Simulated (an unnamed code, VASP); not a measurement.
## Two plane-wave programs on NiO2

```
Ni O
1.0
     2.79878    0.00000    0.00000
    -1.39939    2.42382    0.00000
     0.00000    0.00000    4.61827
Ni O
1 2
Direct
  0.00000 0.00000 0.50000
  0.33333 0.66667 0.29396
  0.66667 0.33333 0.70604
```

The cell comes from a database or a generator and needn't be the stable form of this composition.

Alike in both runs: task single point; functional LDA; k mesh 11 × 11 × 6; collinear spin; Hubbard terms Ni d U = 4.5 eV.

|  | VASP | unnamed code |
| --- | --- | --- |
| version | VASP 6.6.1 | unnamed code |
| potentials or method | VASP PAW LDA potentials, release 64 (Ni, O) | unnamed-code PAW |
| plane-wave cutoff (eV) | 520 | 420 |
| occupations | methfessel-paxton of order 1, width 0.01 eV | cold, width 0.01 eV |
| valence electrons in the cell | 22 | 30 |

```csv
,VASP,unnamed code,unnamed code less VASP
gap on the k mesh at the Fermi level (eV),1.20,1.31,+0.117
least direct gap on the mesh (eV),1.41,1.51,+0.107
pressure (GPa),-16.3,-10.7,+5.64
largest component of the traceless stress (GPa),4.16,2.13,-2.028
rms of the force components (eV/Å),0.517,0.339,-0.1781
net moment per atom (μB),0.00,0.00,0.000
```

The programs project onto different local orbitals, so the same U acts differently. Atom by atom the forces differ by 0.178 eV/Å (rms over components). The two sets of potentials don't hold the same shells in valence.

Caveats: an odd mesh through Γ misses points on the zone boundary, where band edges often lie (VASP); forces of over 1 eV/Å show positions far from the minimum, so gaps and moduli don't describe the material at rest (VASP); the magnetic or orbital state may not be the lowest (unnamed code); odd divisions of the mesh miss points on the zone boundary, where band edges often lie, so the gap on the mesh can be too wide (unnamed code); the pressure holds a Pulay correction of +1.2 GPa for the finite cutoff (unnamed code); the PAW data sets come from PBE, with cores solved anew for the run's functional, which leaves a small shift of forces and pressure (unnamed code); the starting moments weren't kept (unnamed code). The state reached can hang on the start; a lower one may exist.

Run times:

- unnamed code: 7.1 s of wall time on 2 threads of an Arm Neoverse V2, started by `dft run input.yaml --threads 2 --pin off --max-ram 5120MiB --backend cpu --events-out ev --progress --plain --runs-dir out`.

Each time is that of a single run on a shared host, so it is rough. A time includes anything else that the run computed. The unnamed code was a development build.
